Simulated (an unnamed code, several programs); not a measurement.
SbAs (started from an entry of an open crystallographic database), relaxed with PBE in the unnamed code (plane waves, PAW): it is trigonal, R-3m (No. 166); conventional cell a = 4.127 Å, c = 10.167 Å, 25.00 Å³ an atom. Sb has 6 As at 2.92 Å; As has 6 Sb at 2.92 Å. The cell was then scaled with its shape and fractional coordinates held, which makes it stiffer than a relaxed compression. No spin polarisation and no zero-point or thermal motion.

```csv
V (Å³/atom),E (meV/atom)
23.499,21.04
24.998,0.00
25.748,4.27
26.498,16.62
```

(1) Pass a cubic E = c₀ + c₁u + c₂u² + c₃u³, with u = V − 25.186 Å³, through these points.

(2) Where is the minimum, and what bulk modulus follows?

(3) Predict the energy and the pressure at the withheld volume, 24.249 Å³.

Answers

(1) c₀ = 0.24, c₁ = +2.803, c₂ = 8.076, c₃ = -0.5303 (meV and Å³).

(2) dE/du = 0 at u = -0.171, so V₀ = 25.02 Å³. B = V₀ d²E/dV² = 25.02 × (2c₂ + 6c₃u) = 25.02 × 16.696 = 418 meV/Å³, and 1 meV/Å³ is 0.16022 GPa: 67 GPa. A third-order Birch-Murnaghan fit to all five points gives 25.01 Å³ and 66 GPa.

(3) With u = -0.937: E ≈ 5.14 meV and P = −dE/dV ≈ +2.20 GPa. The run gives 5.13 meV and, from its stress, +2.18 GPa.

Cost: 5 of the runs behind this (PBE single point; inputs of 2 atoms) needed 1.6 to 2 s of wall time each (median 1.9 s), on 2 threads of Arm Neoverse N1. Launch command: `dft run input.yaml --threads 2 --pin off --max-ram 2764MiB --backend cpu --events-out ev --progress --plain --runs-dir out`. The hosts were shared, and the unnamed code was a development build.
